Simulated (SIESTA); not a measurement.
The system is ZrO2.

```
Zr O
1.0
     5.14870    0.00000    0.00000
     0.00000    5.20230    0.00000
    -0.84776    0.00000    5.25516
Zr O
4 8
Direct
  0.27620 0.46030 0.70900
  0.72380 0.96030 0.79100
  0.72380 0.53970 0.29100
  0.27620 0.03970 0.20900
  0.06940 0.16850 0.84630
  0.93060 0.66850 0.65370
  0.93060 0.83150 0.15370
  0.06940 0.33150 0.34630
  0.44900 0.74410 0.97920
  0.55100 0.24410 0.52080
  0.55100 0.25590 0.02080
  0.44900 0.75590 0.47920
```

Base run:

- Program: SIESTA 5.4.2
- Functional: optB88-vdW
- Potentials or basis: PseudoDojo 0.4 standard (PBE files)
- Basis: DZP (energy shift 0.002 Ry)
- Grid cutoff: 800 Ry
- Energy shift: 0.002 Ry
- k mesh: 5 × 5 × 5
- Occupations: fermi-dirac, width 0.05 eV
- Spin: no spin polarisation

Its results: band gap on the k mesh 3.47 eV, indirect (least direct gap 3.53 eV); pressure 9.2 GPa; largest force 0.367 eV/Å.

Problem. After a change of settings the same cell gave: band gap on the k mesh 3.38 eV, indirect (least direct gap 3.45 eV); pressure 2.2 GPa; largest force 0.329 eV/Å. Which change was it?
A. functional from optB88-vdW to PBEGcGxLO
B. functional from optB88-vdW to SVWN5; potentials or basis from PseudoDojo 0.4 standard (PBE files) to PseudoDojo 0.4 standard (LDA files)
C. functional from optB88-vdW to BLYP

Solution. A.

Caveats: semicore shells carry a single zeta, which can move pressures by several GPa and volumes by a few percent; the potentials were made for another functional, which shifts forces and pressure; the basis of atomic orbitals isn't converged, which shifts pressures, moduli and gaps.

Runs at the PBE level aren't shown here.

Wall-clock times with 12 atoms in the input: BLYP band structure, 4.4 min; SVWN5 band structure, 4.7 min; PBEGcGxLO band structure, 4.9 min; optB88-vdW band structure, 5.3 min. They ran on one thread of Arm Neoverse V1 or Arm Neoverse V2. Launch command of the longest: `siesta < ZrO2.fdf > ZrO2.out 2>&1`. Each time covers all that its run computed. The hosts were shared with other jobs.
